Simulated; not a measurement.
This input for InAg3 was spoiled on purpose:

```yaml
crystal:
  lattice:
    - [4.1842137344, 0.0, 0.0]
    - [0.0, 4.1842137344, 0.0]
    - [0.0, 0.0, 4.1842137344]
  atoms:
    - { symbol: In, position: [0.0, 0.0, 0.0] }
    - { symbol: Ag, position: [0.0, 0.5, 0.5] }
    - { symbol: Ag, position: [0.5, 0.0, 0.5] }
    - { symbol: Ag, position: [0.5, 0.5, 0.0] }
basis:
  ecutwfc: "120 eV"
  ecutrho_ratio: 4
kpoints:
  mp_grid: { grid: [8, 8, 8] }
hamiltonian:
  xc: r2scan
scf:
  occupations: { method: gaussian, width: 0.05 }
  max_iter: 100
output:
  forces: true
  stress: true
```

Launched as:
```sh
dft run input.yaml --threads 4 --pin off --max-ram 7168MiB --backend cpu --events-out ev --progress --plain --runs-dir out
```

Question: What is wrong with it?

Answer: A cutoff far too low. Against the sound input: basis.ecutwfc: 500 → "120 eV" (the cap on iterations is only a precaution).

What the program printed:

```
Warning: basis.ecutwfc = 120 eV is below the records' recommended 500 eV, and the density's cutoff is lower with it unless basis.ecutrho_ratio is high enough to keep the records' density cutoff: compare with a run at a higher cutoff
Warning: basis.ecutrho_ratio = 4 (ecutrho = 480 eV) is below the records' recommended 2000 eV
```

SCF trace (energy estimate counted from the last row):
```
iteration   ΔE (eV)  density residual (eV)
        1  -225.292                 4.39e2
        2   -59.573                 1.06e2
        3     0.153                 1.36e0
        4     0.018                1.70e-2
        5  -1.0e-03                2.72e-3
        6  -1.5e-04                3.35e-4
        7  -9.0e-06                3.55e-6
        8     0.000                9.74e-8
        9     0.000                4.15e-9
```

```
SCF 1 converged in 9 iterations: F = -27772.749304 eV  dr2 = 4.15e-9
SCF converged after 9 iterations
Free energy (F): -27772.749304 eV
E sigma→0 (E₀):  -27772.748733 eV
Entropy (-TS):   -0.001142 eV (-0.286 meV/atom)
Fermi energy:    18.095211 eV
--- Forces (eV/Å), atoms counted from 1 ---
  atom   1  In     0.00000000     0.00000000     0.00000000
  atom   2  Ag     0.00000000     0.00000000     0.00000000
  atom   3  Ag     0.00000000     0.00000000     0.00000000
  atom   4  Ag     0.00000000     0.00000000     0.00000000
--- Stress (GPa, compression-positive) ---
       38.412854       0.000000       0.000000
        0.000000      38.412854       0.000000
        0.000000       0.000000      38.412854
  P = ⅓ Tr σ = 38.4129 GPa (384.129 kbar)
```

The run converged all the same; its pressure of 38 GPa shows the fault against the sound run's. Its energy lies 162764 meV/atom from the sound one. Cost: 0.56 s on 4 threads of Intel(R) Xeon(R) 6975P-C (Granite Rapids), on a shared host, peak memory 0.33 GiB. The run before the change (r²SCAN, 500 eV, 8×8×8 mesh) gave:

| run | P (GPa) | gap on the mesh (eV) | cell moment (μB) | largest force component (eV/Å) |
| --- | --- | --- | --- | --- |
| sound | 0.0 | metal | – | 0.000 |
| spoiled | 38.4 | metal | – | 0.000 |

The chain of runs began from a cell as deposited in COD, expanded in volume.
